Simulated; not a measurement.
# BiTe3 (R3m): settings compared

Aim: see how the results for BiTe3 move with the level of theory and the settings. Levels: LDA, PBE, PBEsol, RPBE, revPBE. Tasks: band structure.

Everything below comes from runs of the program. Logs are shortened: lines on timing, memory, paths and dates and some standing lists are left out, and cuts for length are marked.

### Step 1. Starting point

The structure is trigonal, space group R3m (No. 160). Conventional cell: a = 4.317 Å, b = 4.317 Å, c = 24.875 Å, α = 90.00°, β = 90.00°, γ = 120.00°. Bi (site symmetry 3m) is surrounded by 6 Te at 3.18 to 3.22 Å. Around Te (site symmetry 3m) lie 3 Bi at 3.18 Å and 3 Te at 3.27 Å. Around Te (site symmetry 3m) lie 3 Bi at 3.22 Å and 3 Te at 3.30 Å. Around Te (site symmetry 3m) lie 6 Te at 3.27 to 3.30 Å.

The cell comes from a database or a generator and needn't be the stable form of this composition.

### Step 2. Band structure, LDA

File input.yaml:

```yaml
crystal:
  lattice:
    - [2.1583991894, 1.246152353, 8.2915284248]
    - [-2.1583991894, 1.246152353, 8.2915284248]
    - [0.0, -2.492304706, 8.2915284248]
  atoms:
    - { symbol: Bi, position: [0.607435, 0.607435, 0.607435] }
    - { symbol: Te, position: [0.19482, 0.19482, 0.19482] }
    - { symbol: Te, position: [0.022723, 0.022723, 0.022723] }
    - { symbol: Te, position: [0.776523, 0.776523, 0.776523] }
hamiltonian:
  xc: lda
  pseudopotentials: { kind: paw }
kpoints:
  mp_grid: { grid: [4, 4, 4] }
  band_path:
    path:
      - [[0.0, 0.0, 0.0], [0.5, 0.0, 0.0], [0.5, 0.181725171, -0.181725171]]
      - [[0.818274829, 0.5, 0.181725171], [0.5, 0.5, 0.5], [0.0, 0.0, 0.0], [0.3408625855, 0.0, -0.3408625855]]
      - [[0.6591374145, 0.3408625855, 0.0], [0.5, 0.5, 0.0], [0.6591374145, 0.6591374145, 0.181725171], [0.5, 0.5, 0.5]]
      - [[0.5, 0.0, 0.0], [0.818274829, 0.3408625855, 0.3408625855]]
    npoints: 14
scf:
  occupations: { method: fermi_dirac, width: 0.05 }
  n_extra_bands: 10
output:
  forces: true
  stress: true
  eigenvalues: true
  fatbands: true
```

Potentials or basis: built-in PAW.

The run is started by

```sh
$ dft run input.yaml --threads 2 --pin off --max-ram 5632MiB --backend cpu --events-out ev --progress --plain --runs-dir out
```

The log of the run:

```text
Warning: RAYON_NUM_THREADS=2 ignored (pool sized by the plan → 2); use --threads N
basis.fft_grid_basis auto: the FFT boxes are laid along the combinations [[1, 0, -1], [0, 1, -1], [0, 0, 1]] of the cell's own vectors, 4.317, 4.317 and 8.658 Å long. The dense box has 30×30×60 points. Along the cell's own vectors, as sized, it would have 60×60×60, 4.00 times as many. Of the 6 symmetry operations that the crystal satisfies within crystal.symmetry.tolerance (time reversal apart; of a slab, those that keep its plane) the dense box along the cell's own vectors carries 6, and the one as laid loses 4 of those. basis.fft_grid_basis: typed keeps the cell's own vectors: state it where this run's energies or levels are differenced outside the engine with another run's, or held beside a run that keeps those vectors.
scf.n_extra_bands = 10 over 32 filled bands (N_el = 63.0): the run solves 42 bands
Engine: dft, x86_64-unknown-linux-gnu
Pseudopotentials: kind: paw
Pseudopotential: Bi, paw, valence charge 15, recommended cutoff 420 eV (normal), Bi.paw
Pseudopotential: Te, paw, valence charge 16, recommended cutoff 420 eV (normal), Te.paw
Functional definition: SPW92
  exchange = slater_x
  correlation = pw_c
Crystal: 4 atoms, lattice volume = 133.810 Å³
Basis set: ecut = 420 eV, 2595 PW (Γ), FFT grids on a1−a3, a2−a3, a3
Bands: 42, of which v1, the nominal top of the filled ones, is band 32 counted from 1 (31 counted from 0)
Symmetry: 6 space group operations
Space group: R3m (ITA 160), of the structure as read, at distance tolerance 5.1e-5 Å
k-points: 13 of 64 (time reversal used)
Non-local potential: Bi, projectors of the file, l = 0: 2, l = 1: 2, l = 2: 2, l = 3: 2
Non-local potential: Te, projectors of the file, l = 0: 2, l = 1: 2, l = 2: 2, l = 3: 2
PAW form: soft (Blöchl's): semilocal exchange-correlation on the pseudo side does not see the compensation charge
PAW frozen core: Bi, regenerated for the run's functional, and the local potential with it (the file was generated under x = pbe(κ = 0.804, μ = 0.2195149727645171), c = pbe(β = 0.06672455060314922))
PAW frozen core: Te, regenerated for the run's functional, and the local potential with it (the file was generated under x = pbe(κ = 0.804, μ = 0.2195149727645171), c = pbe(β = 0.06672455060314922))
PAW one-centre angular grid: Bi, 590 points (default); XC on 64 Gauss nodes
PAW one-centre angular grid: Te, 590 points (default); XC on 64 Gauss nodes
Initial density: superposition of atomic densities (neutral atoms: chi_scale 0, normalization atom), corrected by the library's trained network
Initial wavefunctions: pseudopotential atomic-orbital guess
Functional: x = slater, c = lda
SCF iter   1: F=—  HF=-32567.198066 eV  |F-HF|=—  |Δ(HF+E_count)|=         —  Δρ=4.61e-3  dr2=3.79e-2  ethr=1.77e-3  ⟨swp⟩=8.8  Hψ=2645  notcnv=0  defer=18
preconditioner: auto → LDOS  [metal: Δε(μ)=0.076 eV  Ē_g=10.095 eV  σ=0.050 eV  W_gap=0.33  n_scr=30 (ndim 8)  ℏωp=15.4 eV  f_vac=0.014  D(μ)=3.26/eV (n_scr^D=22)  β→1.0]
SCF iter   2: F=—  HF=-32567.187716 eV  |F-HF|=—  |Δ(HF+E_count)|=   1.03e-2  Δρ=1.45e-3  dr2=3.81e-3  ethr=6.01e-5  ⟨swp⟩=2.0  Hψ=1141  notcnv=0  defer=53
SCF iter   3: F=—  HF=-32567.186756 eV  |F-HF|=—  |Δ(HF+E_count)|=   9.60e-4  Δρ=8.79e-4  dr2=1.51e-3  ethr=6.05e-6  ⟨swp⟩=2.0  Hψ=958  notcnv=0  defer=53
SCF iter   4: F=—  HF=-32567.186343 eV  |F-HF|=—  |Δ(HF+E_count)|=   4.13e-4  Δρ=2.87e-4  dr2=1.39e-4  ethr=2.40e-6  ⟨swp⟩=2.0  Hψ=872  notcnv=0  defer=53
SCF iter   5: F=—  HF=-32567.186288 eV  |F-HF|=—  |Δ(HF+E_count)|=   5.48e-5  Δρ=6.52e-5  dr2=1.00e-5  ethr=2.21e-7  ⟨swp⟩=2.1  Hψ=898  notcnv=0  defer=53
SCF iter   6: F=—  HF=-32567.186299 eV  |F-HF|=—  |Δ(HF+E_count)|=   1.12e-5  Δρ=1.13e-5  dr2=2.75e-7  ethr=1.59e-8  ⟨swp⟩=2.0  Hψ=884  notcnv=0  defer=53
SCF iter   7: F=-32567.186299 eV  HF=-32567.186299 eV  |F-HF|=1.51e-8  |Δ(HF+E_count)|=   5.61e-8  Δρ=3.33e-6  dr2=2.01e-8  ethr=1.59e-10  ⟨swp⟩=12.7  Hψ=2959  notcnv=0
SCF 1 converged in 7 iterations: F = -32567.186299 eV  dr2 = 2.01e-8
NSCF: frozen V_eff on 130 k-points
SCF converged after 7 iterations
Free energy (F): -32567.186299 eV
Harris-Foulkes:  -32567.186299 eV  (|F-HF|=1.51e-8)
Internal energy: -32567.157478 eV  (E = F + TS)
E sigma→0 (E₀):  -32567.171889 eV
Entropy (-TS):   -0.028822 eV (-7.205 meV/atom)
Fermi energy:    8.931282 eV
--- Per-component energies (eV) ---
  E_band       = -899.843686
  E_kinetic    = 845.207316
  E_local      = -5234.045553  (includes V_loc(G=0)·N_el)
  E_nonlocal   = -350.730409
  E_hartree    = 2866.392412
  E_xc         = -521.016017
  E_vxc        = -457.718433  (∫ρ·V_xc dr)
  E_paw        = -23881.814750  (= ΣΔE_a)
  E_vpaw       = -1435.341654  (= ΣTr[D̂ρ^β])
  E_aug_tail   = -0.001165  (compensation charges beyond the density's cutoff)
  E_ewald      = -6293.180410
  E_core_change = 2.031099  (= ΣΔE_core)
  E_smearing   = -0.028822  (= −TS)
  E_closure    = -0.000000  (closes the sum)
  Σ components = -32567.186299   (vs F -32567.186299, Δ=0.00e0)
--- Forces (eV/Å), atoms counted from 1 ---
  atom   1  Bi     0.00000000    -0.00000000    -0.07399137
  atom   2  Te     0.00000000    -0.00000000     0.20806770
  atom   3  Te    -0.00000000     0.00000000    -0.04979741
  atom   4  Te    -0.00000000    -0.00000000    -0.08427083
  max |Σ_I F_I| component: 8.10e-6 eV/Å
--- Stress (GPa, compression-positive) ---
       -3.079355       0.000000      -0.000000
        0.000000      -3.079355       0.000000
       -0.000000       0.000000      -4.662566
  P = ⅓ Tr σ = -3.6071 GPa (-36.071 kbar)
--- Band table (eV; the first three rows and the last of 13) ---
  k-point 0: bands = ["-28.0442", "-28.0318", "-28.0318", "-28.0278", "-28.0125", "-28.0125", "-28.0059", "-27.9947", "-27.9947", "-27.9861", "-27.9861", "-27.9508", "-27.9508", "-27.9317", "-27.9317", "-13.9212", "-13.9212", "-13.9145", "-13.9071", "-13.9071", "-4.4121", "-2.6163", "-2.4828", "0.6305", "5.5564", "6.9365", "6.9365", "7.9926", "7.9926", "8.0230", "8.4879", "8.5857", "8.5857", "10.4973", "10.4973", "11.5331", "12.6420", "14.6282", "15.2322", "15.2322", "15.6636", "15.8395"]
  k-point 1: bands = ["-28.0430", "-28.0325", "-28.0290", "-28.0281", "-28.0120", "-28.0110", "-28.0058", "-27.9945", "-27.9944", "-27.9887", "-27.9854", "-27.9517", "-27.9509", "-27.9324", "-27.9313", "-13.9266", "-13.9177", "-13.9119", "-13.9071", "-13.9033", "-3.8819", "-2.5159", "-1.9548", "-0.2138", "5.0071", "5.5085", "6.1568", "6.3731", "6.7961", "6.9306", "8.8314", "9.2607", "9.6347", "10.9400", "11.0889", "11.4327", "12.9609", "14.5116", "14.9572", "15.9660", "15.9839", "16.3582"]
  k-point 2: bands = ["-28.0415", "-28.0333", "-28.0297", "-28.0247", "-28.0114", "-28.0096", "-28.0056", "-27.9953", "-27.9944", "-27.9909", "-27.9848", "-27.9526", "-27.9509", "-27.9331", "-27.9308", "-13.9326", "-13.9169", "-13.9137", "-13.9022", "-13.8969", "-2.6681", "-2.5647", "-1.6720", "-1.1970", "3.6498", "4.2422", "6.0784", "6.2261", "6.5715", "7.0433", "8.1181", "8.3311", "9.5859", "10.7799", "11.3581", "11.5597", "12.9946", "14.2505", "16.3837", "17.9220", "18.3689", "18.4205"]
  k-point 12: bands = ["-28.0441", "-28.0317", "-28.0317", "-28.0278", "-28.0126", "-28.0126", "-28.0059", "-27.9946", "-27.9946", "-27.9860", "-27.9860", "-27.9508", "-27.9508", "-27.9317", "-27.9317", "-13.9212", "-13.9212", "-13.9145", "-13.9071", "-13.9071", "-4.0846", "-3.7515", "-0.8770", "-0.3470", "6.3405", "6.6842", "7.1343", "7.1343", "7.4722", "7.4722", "9.0686", "9.0686", "9.9803", "10.3825", "10.3825", "10.4351", "13.7459", "14.5807", "14.7950", "14.7950", "15.3256", "15.3842"]
```

bands.tsv:

```text
# k_distance	band_0	band_1	band_2	band_3	band_4	band_5	band_6	band_7	band_8	band_9	band_10	band_11	band_12	band_13	band_14	band_15	band_16	band_17	band_18	band_19	band_20	band_21	band_22	band_23	band_24	band_25	band_26	band_27	band_28	band_29	band_30	band_31	band_32	band_33	band_34	band_35	band_36	band_37	band_38	band_39	band_40	band_41
[... 152 lines left out ...]
5.329406	-36.972838	-36.964527	-36.960913	-36.956021	-36.942573	-36.940959	-36.936955	-36.926602	-36.925678	-36.922221	-36.916071	-36.883833	-36.882181	-36.864388	-36.862061	-22.863793	-22.848190	-22.844951	-22.833505	-22.828210	-11.691170	-11.327829	-10.741628	-10.119048	-4.890603	-4.144610	-3.671492	-3.261908	-2.510028	-1.864462	-0.482030	-0.424805	0.619696	1.976156	2.738193	2.921507	3.604673	5.993706	7.336255	8.696069	8.877611	9.409326
```

Wall time 22 s (2 threads of Intel Xeon Platinum 8375C at 2.90GHz (Ice Lake), shared host); peak memory 0.67 GiB.

Results:

| Quantity | Value |
| --- | --- |
| Free energy | -32567.1863 eV |
| Pressure | -3.6 GPa |
| Largest force | 0.208 eV/Å |
| Band gap on the k mesh | none (metal or under the smearing width) |

Forces on the atoms (eV/Å):
```
Bi   0.000  0.000 -0.074
Te   0.000  0.000  0.208
Te   0.000  0.000 -0.050
Te   0.000  0.000 -0.084
```

Levels at the corners of the path, in eV from the Fermi level:
| point | band 28 | band 29 | band 30 | band 31 | band 32 | band 33 | band 34 | band 35 | band 36 | band 37 |
| --- | --- | --- | --- | --- | --- | --- | --- | --- | --- | --- |
| Γ | -0.94 | -0.94 | -0.91 | -0.44 | -0.35 | -0.35 | 1.57 | 1.57 | 2.60 | 3.71 |
| L | -2.71 | -2.36 | -1.89 | -0.81 | -0.60 | 0.65 | 1.85 | 2.43 | 2.63 | 4.06 |
| B1 | -3.79 | -2.62 | -2.50 | -0.58 | -0.20 | 1.15 | 2.32 | 3.05 | 3.24 | 5.81 |
| B | -3.79 | -2.62 | -2.50 | -0.58 | -0.20 | 1.15 | 2.32 | 3.05 | 3.24 | 5.81 |
| Z | -1.80 | -1.46 | -1.46 | 0.14 | 0.14 | 1.05 | 1.45 | 1.45 | 1.50 | 4.81 |
| Γ | -0.94 | -0.94 | -0.91 | -0.44 | -0.35 | -0.35 | 1.57 | 1.57 | 2.60 | 3.71 |
| X | -3.30 | -3.21 | -1.72 | -1.34 | 0.43 | 0.74 | 2.52 | 2.80 | 3.41 | 5.79 |
| Q | -3.30 | -3.21 | -1.72 | -1.34 | 0.43 | 0.74 | 2.52 | 2.80 | 3.41 | 5.79 |
| F | -3.33 | -3.12 | -1.44 | -0.93 | 0.04 | 0.31 | 2.27 | 2.79 | 2.98 | 3.35 |
| P1 | -3.26 | -2.51 | -1.86 | -0.48 | -0.42 | 0.62 | 1.98 | 2.74 | 2.92 | 3.60 |
| Z | -1.80 | -1.46 | -1.46 | 0.14 | 0.14 | 1.05 | 1.45 | 1.45 | 1.50 | 4.81 |
| L | -2.71 | -2.36 | -1.89 | -0.81 | -0.60 | 0.65 | 1.85 | 2.43 | 2.63 | 4.06 |
| P | -3.26 | -2.51 | -1.86 | -0.48 | -0.42 | 0.62 | 1.98 | 2.74 | 2.92 | 3.60 |

Caveat: the k mesh is coarse (spacing up to 0.42 Å⁻¹), so the values aren't converged; spin-orbit coupling is left out, which moves the levels of the heavy elements; the PAW data sets come from PBE, with cores solved anew for the run's functional, which leaves a small shift of forces and pressure.

### Step 3. Band structure, PBE

input.yaml: that of step 2 with these lines changed.

```diff
@@ -11,3 +11,3 @@
 hamiltonian:
-  xc: lda
+  xc: pbe
   pseudopotentials: { kind: paw }
@@ -29,2 +29,2 @@
   eigenvalues: true
-  fatbands: true
+  fatbands: false
```

Potentials or basis: built-in PAW.

The run is started by

```sh
$ dft run input.yaml --threads 2 --pin off --max-ram 5632MiB --backend cpu --events-out ev --progress --plain --runs-dir out
```

The log of the run:

```text
Warning: RAYON_NUM_THREADS=2 ignored (pool sized by the plan → 2); use --threads N
basis.fft_grid_basis auto: the FFT boxes are laid along the combinations [[1, 0, -1], [0, 1, -1], [0, 0, 1]] of the cell's own vectors, 4.317, 4.317 and 8.658 Å long. The dense box has 30×30×60 points. Along the cell's own vectors, as sized, it would have 60×60×60, 4.00 times as many. Of the 6 symmetry operations that the crystal satisfies within crystal.symmetry.tolerance (time reversal apart; of a slab, those that keep its plane) the dense box along the cell's own vectors carries 6, and the one as laid loses 4 of those. basis.fft_grid_basis: typed keeps the cell's own vectors: state it where this run's energies or levels are differenced outside the engine with another run's, or held beside a run that keeps those vectors.
scf.n_extra_bands = 10 over 32 filled bands (N_el = 63.0): the run solves 42 bands
[... 4 set-up lines as earlier in the session ...]
Functional definition: PBE
  parameter kappa = 0.804
  parameter beta = 0.06672455060314922
  exchange = pbe_x(kappa = kappa, mu = beta*pi^2/3)
  correlation = pbe_c(beta = beta)
Crystal: 4 atoms, lattice volume = 133.810 Å³
Basis set: ecut = 420 eV, 2595 PW (Γ), FFT grids on a1−a3, a2−a3, a3, exchange–correlation on 60×60×120 points (8 copies of the dense FFT grid, shifted against one another)
Bands: 42, of which v1, the nominal top of the filled ones, is band 32 counted from 1 (31 counted from 0)
[... 2 set-up lines as earlier in the session ...]
k-points: 13 of 64 (time reversal used)
[... 7 set-up lines as earlier in the session ...]
Functional: x = pbe(κ = 0.804, μ = 0.2195149727645171), c = pbe(β = 0.06672455060314922)
SCF iter   1: F=—  HF=-33336.209748 eV  |F-HF|=—  |Δ(HF+E_count)|=         —  Δρ=2.22e-3  dr2=2.11e-2  ethr=1.77e-3  ⟨swp⟩=8.8  Hψ=2610  notcnv=0  defer=25
preconditioner: auto → LDOS  [metal: Δε(μ)=0.102 eV  Ē_g=10.082 eV  σ=0.050 eV  W_gap=0.42  n_scr=30 (ndim 8)  ℏωp=15.4 eV  f_vac=0.014  D(μ)=3.08/eV (n_scr^D=22)  β→1.0]
SCF iter   2: F=—  HF=-33336.204756 eV  |F-HF|=—  |Δ(HF+E_count)|=   4.99e-3  Δρ=1.18e-3  dr2=2.33e-3  ethr=3.35e-5  ⟨swp⟩=2.0  Hψ=1140  notcnv=0  defer=54
SCF iter   3: F=—  HF=-33336.204357 eV  |F-HF|=—  |Δ(HF+E_count)|=   3.99e-4  Δρ=6.58e-4  dr2=8.85e-4  ethr=3.70e-6  ⟨swp⟩=2.0  Hψ=917  notcnv=0  defer=54
SCF iter   4: F=—  HF=-33336.204138 eV  |F-HF|=—  |Δ(HF+E_count)|=   2.19e-4  Δρ=2.17e-4  dr2=8.95e-5  ethr=1.41e-6  ⟨swp⟩=2.0  Hψ=866  notcnv=0  defer=54
SCF iter   5: F=—  HF=-33336.204119 eV  |F-HF|=—  |Δ(HF+E_count)|=   1.89e-5  Δρ=5.75e-5  dr2=7.01e-6  ethr=1.42e-7  ⟨swp⟩=2.0  Hψ=871  notcnv=0  defer=54
SCF iter   6: F=—  HF=-33336.204117 eV  |F-HF|=—  |Δ(HF+E_count)|=   1.40e-6  Δρ=1.30e-5  dr2=3.25e-7  ethr=1.11e-8  ⟨swp⟩=2.0  Hψ=886  notcnv=0  defer=54
SCF iter   7: F=-33336.204117 eV  HF=-33336.204117 eV  |F-HF|=3.79e-8  |Δ(HF+E_count)|=   1.26e-8  Δρ=5.00e-6  dr2=4.93e-8  ethr=1.59e-10  ⟨swp⟩=12.6  Hψ=2917  notcnv=0
SCF 1 converged in 7 iterations: F = -33336.204117 eV  dr2 = 4.93e-8
NSCF: frozen V_eff on 130 k-points
SCF converged after 7 iterations
Free energy (F): -33336.204117 eV
Harris-Foulkes:  -33336.204117 eV  (|F-HF|=3.79e-8)
Internal energy: -33336.176523 eV  (E = F + TS)
E sigma→0 (E₀):  -33336.190320 eV
Entropy (-TS):   -0.027594 eV (-6.898 meV/atom)
Fermi energy:    9.271635 eV
--- Per-component energies (eV) ---
  E_band       = -884.103639
  E_kinetic    = 840.737060
  E_local      = -5206.998559  (includes V_loc(G=0)·N_el)
  E_nonlocal   = -370.890860
  E_hartree    = 2866.242848
  E_xc         = -523.037851
  E_vxc        = -454.988784  (∫ρ·V_xc dr)
  E_paw        = -24649.047717  (= ΣΔE_a)
  E_vpaw       = -1424.449358  (= ΣTr[D̂ρ^β])
  E_aug_tail   = -0.001034  (compensation charges beyond the density's cutoff)
  E_ewald      = -6293.180410
  E_smearing   = -0.027594  (= −TS)
  E_closure    = 0.000000  (closes the sum)
  Σ components = -33336.204117   (vs F -33336.204117, Δ=0.00e0)
--- Forces (eV/Å), atoms counted from 1 ---
  atom   1  Bi     0.00000000    -0.00000000    -0.06424882
  atom   2  Te     0.00000000    -0.00000000     0.15740382
  atom   3  Te     0.00000000     0.00000000    -0.00676300
  atom   4  Te    -0.00000000    -0.00000000    -0.08639392
  max |Σ_I F_I| component: 1.92e-6 eV/Å
--- Stress (GPa, compression-positive) ---
        0.238250       0.000000      -0.000000
        0.000000       0.238250       0.000000
       -0.000000       0.000000      -0.853074
  P = ⅓ Tr σ = -0.1255 GPa (-1.255 kbar)
--- Band table (eV; the first three rows and the last of 13) ---
  k-point 0: bands = ["-27.8494", "-27.8339", "-27.8339", "-27.8326", "-27.8151", "-27.8151", "-27.8077", "-27.7962", "-27.7962", "-27.7871", "-27.7871", "-27.7499", "-27.7499", "-27.7292", "-27.7292", "-13.7412", "-13.7412", "-13.7374", "-13.7300", "-13.7300", "-4.0378", "-2.2326", "-2.0906", "1.0831", "5.8676", "7.2409", "7.2409", "8.2941", "8.2941", "8.3873", "8.8831", "8.9081", "8.9081", "10.8484", "10.8484", "11.9063", "12.9474", "15.0827", "15.5203", "15.5203", "16.0344", "16.1061"]
  k-point 1: bands = ["-27.8483", "-27.8347", "-27.8334", "-27.8308", "-27.8145", "-27.8135", "-27.8076", "-27.7964", "-27.7963", "-27.7893", "-27.7863", "-27.7507", "-27.7499", "-27.7299", "-27.7288", "-13.7460", "-13.7368", "-13.7348", "-13.7306", "-13.7273", "-3.5040", "-2.1263", "-1.5568", "0.2153", "5.3273", "5.8357", "6.4714", "6.6779", "7.1259", "7.2366", "9.1850", "9.5787", "9.9743", "11.2934", "11.4606", "11.8030", "13.2848", "14.8365", "15.3187", "16.2647", "16.3227", "16.6223"]
  k-point 2: bands = ["-27.8469", "-27.8355", "-27.8343", "-27.8274", "-27.8137", "-27.8120", "-27.8074", "-27.7979", "-27.7965", "-27.7910", "-27.7856", "-27.7515", "-27.7499", "-27.7305", "-27.7283", "-13.7516", "-13.7369", "-13.7361", "-13.7256", "-13.7209", "-2.2808", "-2.1708", "-1.2713", "-0.7811", "3.9614", "4.5530", "6.3830", "6.5321", "6.9234", "7.3555", "8.4651", "8.6684", "9.9019", "11.1271", "11.7253", "11.9276", "13.3216", "14.5886", "16.7616", "18.3100", "18.6510", "18.7820"]
  k-point 12: bands = ["-27.8494", "-27.8339", "-27.8339", "-27.8326", "-27.8151", "-27.8151", "-27.8077", "-27.7962", "-27.7962", "-27.7870", "-27.7870", "-27.7499", "-27.7499", "-27.7292", "-27.7292", "-13.7412", "-13.7412", "-13.7374", "-13.7300", "-13.7300", "-3.7077", "-3.3742", "-0.4660", "0.0742", "6.6876", "7.0387", "7.4357", "7.4357", "7.7823", "7.7823", "9.3843", "9.3843", "10.3534", "10.7357", "10.7357", "10.8286", "14.0766", "14.8887", "15.0739", "15.0739", "15.6581", "15.6581"]
```

It took 13 s on 2 threads of Intel Xeon Platinum 8375C at 2.90GHz (Ice Lake), shared host; peak memory 0.68 GiB.

What came out:

| Quantity | Value |
| --- | --- |
| Free energy | -33336.2041 eV |
| Pressure | -0.1 GPa |
| Largest force | 0.157 eV/Å |
| Band gap on the k mesh | none (metal or under the smearing width) |

Forces on the atoms (eV/Å):
```
Bi   0.000  0.000 -0.064
Te   0.000  0.000  0.157
Te   0.000  0.000 -0.007
Te   0.000  0.000 -0.086
```

Levels at the corners of the path, in eV from the Fermi level:
```csv
point,band 30,band 31,band 32,band 33,band 34,band 35
Γ,-0.88,-0.39,-0.36,-0.36,1.58,1.58
L,-1.92,-0.81,-0.60,0.63,1.86,2.45
B1,-2.51,-0.59,-0.19,1.15,2.34,3.08
B,-2.51,-0.59,-0.19,1.15,2.34,3.08
Z,-1.49,0.11,0.11,1.08,1.46,1.46
Γ,-0.88,-0.39,-0.36,-0.36,1.58,1.58
X,-1.74,-1.35,0.43,0.74,2.54,2.83
Q,-1.74,-1.35,0.43,0.74,2.54,2.83
F,-1.48,-0.95,0.05,0.32,2.29,2.82
P1,-1.90,-0.48,-0.45,0.62,2.01,2.76
Z,-1.49,0.11,0.11,1.08,1.46,1.46
L,-1.92,-0.81,-0.60,0.63,1.86,2.45
P,-1.90,-0.48,-0.45,0.62,2.01,2.76
```

Caveat: the k mesh is coarse (spacing up to 0.42 Å⁻¹), so the values aren't converged; spin-orbit coupling is left out, which moves the levels of the heavy elements.

[end of part 1 of 2]
